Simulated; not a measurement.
CHF3 on the (100) surface of ZnO, space group P6_3mc (No. 186) (top face towards +c; held atoms: 1, 2, 3, 4, 5, 6, 7, 8, 9, 10, 11, 12), one molecule per 34.2 Å². Starting structure (random tilt, lowest atom F over a hollow Zn-O-Zn site; the molecule's atoms stand last):

```yaml
crystal:
  lattice:
    - [6.50949, 0.00000, 0.00000]
    - [0.00000, 5.25642, 0.00000]
    - [0.00000, 0.00000, 26.76265]
  atoms:
    - { symbol: Zn, position: [0.50000, 0.99838, 0.29892] }
    - { symbol: Zn, position: [0.00000, 0.99838, 0.29892] }
    - { symbol: O, position: [0.50000, 0.61952, 0.29892] }
    - { symbol: O, position: [0.00000, 0.61952, 0.29892] }
    - { symbol: Zn, position: [0.75000, 0.49838, 0.33403] }
    - { symbol: Zn, position: [0.25000, 0.49838, 0.33403] }
    - { symbol: O, position: [0.75000, 0.11952, 0.33403] }
    - { symbol: O, position: [0.25000, 0.11952, 0.33403] }
    - { symbol: Zn, position: [0.75000, 0.99838, 0.40425] }
    - { symbol: Zn, position: [0.25000, 0.99838, 0.40425] }
    - { symbol: O, position: [0.75000, 0.61952, 0.40425] }
    - { symbol: O, position: [0.25000, 0.61952, 0.40425] }
    - { symbol: Zn, position: [0.00000, 0.49422, 0.43685] }
    - { symbol: Zn, position: [0.50000, 0.49422, 0.43685] }
    - { symbol: O, position: [0.00000, 0.11698, 0.43875] }
    - { symbol: O, position: [0.50000, 0.11698, 0.43875] }
    - { symbol: Zn, position: [0.00000, 0.99609, 0.51271] }
    - { symbol: Zn, position: [0.50000, 0.99609, 0.51271] }
    - { symbol: O, position: [0.00000, 0.61809, 0.50933] }
    - { symbol: O, position: [0.50000, 0.61809, 0.50933] }
    - { symbol: Zn, position: [0.25000, 0.45907, 0.53203] }
    - { symbol: Zn, position: [0.75000, 0.45907, 0.53203] }
    - { symbol: O, position: [0.25000, 0.11075, 0.54414] }
    - { symbol: O, position: [0.75000, 0.11075, 0.54414] }
    - { symbol: F, position: [0.81952, 0.32541, 0.66719] }
    - { symbol: C, position: [0.01917, 0.40892, 0.66106] }
    - { symbol: F, position: [0.08333, 0.35775, 0.61289] }
    - { symbol: F, position: [0.14566, 0.28465, 0.69456] }
    - { symbol: H, position: [0.02640, 0.61689, 0.66791] }
```

All numbers below come from DFT PBE+D3(BJ), scalar-relativistic, plane waves, PAW. Settings: cutoff 420 eV, Γ-centred mesh 3×3×1 on the computed 29-atom cell, Gaussian smearing of 0.05 eV; no spin polarisation. A dipole correction removes the field between periodic images along c.

E_ads is per molecule, from the clean relaxed slab and the free relaxed molecule; negative means bound; no zero-point or thermal terms, forces under 0.04 eV/Å, and the free molecule is spin-polarised where open-shell. Heights count from the highest slab atom.

(1) What does it relax to?

Each end is the local minimum that its start leads to.

Answers

(1) E_ads = -0.43 eV; the molecule stays whole. Final structure after 29 steps:

```yaml
crystal:
  lattice:
    - [6.50949, 0.00000, 0.00000]
    - [0.00000, 5.25642, 0.00000]
    - [0.00000, 0.00000, 26.76265]
  atoms:
    - { symbol: Zn, position: [0.50000, 0.99838, 0.29892] }
    - { symbol: Zn, position: [0.00000, 0.99838, 0.29892] }
    - { symbol: O, position: [0.50000, 0.61952, 0.29892] }
    - { symbol: O, position: [0.00000, 0.61952, 0.29892] }
    - { symbol: Zn, position: [0.75000, 0.49838, 0.33403] }
    - { symbol: Zn, position: [0.25000, 0.49838, 0.33403] }
    - { symbol: O, position: [0.75000, 0.11952, 0.33403] }
    - { symbol: O, position: [0.25000, 0.11952, 0.33403] }
    - { symbol: Zn, position: [0.75000, 0.99838, 0.40425] }
    - { symbol: Zn, position: [0.25000, 0.99838, 0.40425] }
    - { symbol: O, position: [0.75000, 0.61952, 0.40425] }
    - { symbol: O, position: [0.25000, 0.61952, 0.40425] }
    - { symbol: Zn, position: [0.99969, 0.49555, 0.43721] }
    - { symbol: Zn, position: [0.50035, 0.49576, 0.43728] }
    - { symbol: O, position: [0.99995, 0.11773, 0.43863] }
    - { symbol: O, position: [0.50002, 0.11786, 0.43861] }
    - { symbol: Zn, position: [0.00073, 0.99665, 0.51190] }
    - { symbol: Zn, position: [0.49876, 0.99676, 0.51184] }
    - { symbol: O, position: [0.99980, 0.61815, 0.50941] }
    - { symbol: O, position: [0.50042, 0.61809, 0.50959] }
    - { symbol: Zn, position: [0.24993, 0.46058, 0.53255] }
    - { symbol: Zn, position: [0.75031, 0.46447, 0.53485] }
    - { symbol: O, position: [0.24983, 0.11111, 0.54394] }
    - { symbol: O, position: [0.74968, 0.11037, 0.54368] }
    - { symbol: F, position: [0.58432, 0.83046, 0.67211] }
    - { symbol: C, position: [0.75285, 0.82973, 0.64334] }
    - { symbol: F, position: [0.76456, 0.58706, 0.62180] }
    - { symbol: F, position: [0.91954, 0.85503, 0.67230] }
    - { symbol: H, position: [0.74694, 0.97190, 0.61295] }
```

Wall-clock times, where recorded: PBE+D3(BJ) single point (3 runs, 5 to 29 atoms), 1.3 to 7.4 s each on 8 threads; PBE+D3(BJ) cell relaxation (4 atoms), 8.5 s on 8 threads; PBE+D3(BJ) relaxation (3 runs, 24 to 29 atoms), 73 s to 5.2 min each on 4 to 8 threads. They ran on various AMD EPYC, Arm Neoverse and Intel Xeon processors. Launch command of the longest: `dft run input.yaml --threads 8 --pin off --max-ram 20480MiB --backend cpu --events-out ev --progress --plain --runs-dir out`. Each time covers all that its run computed. The hosts were shared with other jobs. The program was a development build.
